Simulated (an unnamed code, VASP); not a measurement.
**SnS in VASP and in the unnamed code**

The input INCAR:

```
PREC = Accurate
ENCUT = 520
EDIFF = 1E-7
ISMEAR = 0
SIGMA = 0.02
LREAL = False
LASPH = True
NELM = 60
ALGO = Normal
ISIF = 2
LWAVE = False
LCHARG = False
GGA = PS
NBANDS = 17
```

KPOINTS

```
regular mesh
0
Gamma
  8 8 8
```

Contents of POSCAR:

```
SnS
1.0
    0.0000000000      2.8697034061      2.8697034061
    2.8697034061      0.0000000000      2.8697034061
    2.8697034061      2.8697034061      0.0000000000
Sn S
1 1
Direct
    0.5000000000      0.5000000000      0.5000000000
    0.0000000000      0.0000000000      0.0000000000
```

Input for the unnamed code:

```yaml
crystal:
  lattice:
    - [0.0, 2.8697034061, 2.8697034061]
    - [2.8697034061, 0.0, 2.8697034061]
    - [2.8697034061, 2.8697034061, 0.0]
  atoms:
    - { symbol: Sn, position: [0.5, 0.5, 0.5] }
    - { symbol: S, position: [0.0, 0.0, 0.0] }
basis:
  ecutwfc: 420
kpoints:
  mp_grid: { grid: [8, 8, 8] }
  band_path: { path: [VBM, CBM], npoints: 2 }
hamiltonian:
  xc: pbesol
scf:
  occupations: { method: gaussian, width: 0.02 }
output:
  forces: true
  stress: true
  eigenvalues: true
```

Alike in both runs: task single point; functional PBEsol; k mesh 8 × 8 × 8; occupations gaussian, width 0.02 eV; no spin polarisation.

|  | VASP | unnamed code |
| --- | --- | --- |
| version | VASP 6.6.1 | unnamed code |
| potentials or method | VASP PAW PBE potentials, release 64 (Sn_d, S) | scalar-relativistic, plane waves, PAW |
| plane-wave cutoff (eV) | 520 | 420 |
| valence electrons in the cell | 20 | 20 |

|  | VASP | unnamed code | unnamed code less VASP |
| --- | --- | --- | --- |
| gap on the k mesh at the Fermi level (eV) | 0.70 | 0.70 | 0.000 |
| least direct gap on the mesh (eV) | 0.84 | 0.84 | -0.001 |
| pressure (GPa) | 0.0 | 0.0 | 0.00 |

The unnamed code warned: «band_edges_overlap».

Caveats: the PAW data sets were made with another functional, which shifts forces and pressure a little (VASP); spin-orbit coupling is left out, which moves the levels of the heavy elements. A k mesh can miss the band edges.
